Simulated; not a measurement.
Relaxation of Ga2Cu

These are results of DFT PBE, scalar-relativistic, plane waves, PAW, not measurements. (420 eV cutoff, 14×14×8 k-mesh, Gaussian smearing of 0.10 eV, no spin polarisation)

What was changed: relaxed at -3 GPa.

Input:

```yaml
crystal:
  lattice:
    - [2.8869773418, 0.0, 0.0]
    - [0.0, 2.8869773418, 0.0]
    - [0.0, 0.0, 5.9006988778]
  atoms:
    - { symbol: Ga, position: [0.5, 0.5, 0.2831033285] }
    - { symbol: Ga, position: [0.5, 0.5, 0.7168966715] }
    - { symbol: Cu, position: [0.0, 0.0, 0.0] }
basis:
  ecutwfc: 420
kpoints:
  mp_grid: { grid: [14, 14, 8] }
hamiltonian:
  xc: pbe
scf:
  occupations: { method: gaussian, width: 0.1 }
output:
  forces: true
  stress: true
  eigenvalues: true
relax:
  adjacent_minimum: "off"
  f_tol: 0.008
  max_steps: 50
  cell: { stress_tol: 0.08, p_target: -3.0 }
```

F is the free energy. Steps run on the plane waves of an earlier cell, but the last one, and at times one on the way, on a freshly chosen basis, so a repeated geometry can differ a little in energy. The relaxation lowers the enthalpy F + PV at the target pressure, so F itself can rise.

Steps:

```tsv
step	F − F(1) (eV)	largest force component (eV/Å)	V (Å³/atom)	P (GPa)
1	0.0000	0.057	16.393	-2.11
2	0.0083	0.014	16.585	-2.75
3	0.0122	0.001	16.656	-2.98
4	0.0119	0.001	16.656	-2.98
```

Relaxed structure:

```xyz
3
Lattice="2.9094 0.0000 0.0000 0.0000 2.9094 0.0000 0.0000 0.0000 5.9030" Properties=species:S:1:pos:R:3 pbc="T T T"
Ga    1.4547    1.4547    1.6602
Ga    1.4547    1.4547    4.2427
Cu    0.0000    0.0000    0.0000
```

It takes space group P4/mmm (No. 123, tetragonal). Conventional cell: a = 2.909 Å, b = 2.909 Å, c = 5.903 Å, α = 90.00°, β = 90.00°, γ = 90.00°. Around Ga (site symmetry 4mm) lie 5 Ga at 2.58 to 2.91 Å and 4 Cu at 2.64 Å. Cu (site symmetry 4/mmm) is surrounded by 8 Ga at 2.64 Å and 4 Cu at 2.91 Å.

The run converged. The run took roughly 100 core-seconds.